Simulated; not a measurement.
The system is ScAs.

```
CELL_PARAMETERS angstrom
0.00000 2.73200 2.73200
2.73200 0.00000 2.73200
2.73200 2.73200 0.00000
ATOMIC_POSITIONS crystal
As 0.50000 0.50000 0.50000
Sc 0.00000 0.00000 0.00000
```

Base run:

- Program: an electronic-structure code
- Functional: LDA
- Potentials or basis: built-in PAW
- Cutoff: 420 eV (not typed: the program's choice for these potentials)
- k mesh: 8 × 8 × 8
- Occupations: gaussian, width 0.1 eV
- Spin: no spin polarisation

Its results: band gap on the k mesh none (metal or under the smearing width); pressure -5.3 GPa.

Q: The run is repeated on the same cell with these changes: functional from LDA to RPBE. What comes out?

A: Band gap on the k mesh none (metal or under the smearing width); pressure 3.4 GPa.

RPBE binds less tightly than LDA, so the same cell stands under more pressure.

Caveats: the PAW data sets come from PBE, with cores solved anew for the run's functional, which leaves a small shift of forces and pressure.

Wall time of the runs with 2 atoms in the input: LDA single point, 1.4 s; RPBE single point, 1.6 s. They ran on 2 threads of Intel Xeon Platinum 8259CL (Skylake/Cascade Lake). Each time covers all that its run computed. The hosts were shared, so the times are rough. The program was a development build.
